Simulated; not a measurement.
## H vacancy in EuH3Pd

All numbers are calculated (PBE, collinear spin, no spin-orbit coupling; PAW set soft_2, 420 eV, k-mesh 4×4×4 shifted by half a step), not measured.

The relaxed host crystal (no gap at this level of theory):

```xyz
5
Lattice="3.8056 0.0000 0.0000 0.0000 3.8056 0.0000 0.0000 0.0000 3.8056" Properties=species:S:1:pos:R:3 pbc="T T T"
Eu    1.9028    1.9028    1.9028
H     1.9028    0.0000    0.0000
H     0.0000    1.9028    0.0000
H     0.0000    0.0000    1.9028
Pd    0.0000    0.0000    0.0000
```

Supercell of 20 atoms, rows of the matrix [[-1,1,1],[1,-1,1],[1,1,-1]] times the cell vectors; H vacancy at (0.500, 0.000, 0.000) in fractions of the cell above. Atoms are relaxed at the host's cell.

Distances from the empty H site (Å), by shell of the perfect crystal:

```csv
shell,perfect crystal,"relaxed, charge 0"
2 Pd,1.90,1.93
```

```csv
charge,moment of the cell (μB),gap of the cell on the mesh (eV)
0,27.40,0.00
```

At charge 0 the unpaired electrons sit on atoms with moments (μB): 4 Eu of 6.64.

Formation energy of the neutral defect: 0.42 eV, taking atoms from and to the elements' standard states (no corrections for gases), so it belongs to those chemical potentials alone.

Relaxed cell at charge 0:

```
EuH3Pd V_H charge 0
1.0
    -3.8056    3.8056    3.8056
     3.8056   -3.8056    3.8056
     3.8056    3.8056   -3.8056
Eu H Pd
4 11 4
Direct
  0.4988 0.4994 0.4994
  0.0000 0.0006 0.4994
  0.0000 0.4994 0.0006
  0.5012 0.0006 0.0006
  0.5000 0.2500 0.7500
  0.5000 0.7500 0.2500
  0.0000 0.2500 0.2500
  0.2438 0.5066 0.7504
  0.7562 0.9934 0.7496
  0.7562 0.5066 0.2629
  0.2438 0.9934 0.2371
  0.7562 0.7496 0.9934
  0.2438 0.2371 0.9934
  0.2438 0.7504 0.5066
  0.7562 0.2629 0.5066
  0.0000 0.0032 0.0032
  0.5000 0.5000 0.0000
  0.5000 0.0000 0.5000
  0.0000 0.4968 0.4968
```

Caveats: 4f shell without a U, which puts 4f levels too near the Fermi level; open f or d shells may hold a state above the lowest; small supercell, so energies and levels can be off by tenths of an eV; the atoms kept the symmetry of the start, so a distorted state could lie lower.

Wall times, where recorded: PBE cell relaxation (5 atoms), 4.8 s; PBE single point (20 atoms), 6 s; PBE relaxation (19 atoms), 32 s. They ran on 8 threads of Arm Neoverse V2. Launch command: `dft run input.yaml --threads 8 --pin off --max-ram 14336MiB --backend cpu --events-out ev --progress --plain --runs-dir out`. Each time covers all that its run computed. The machines were shared, and the program was a development build.
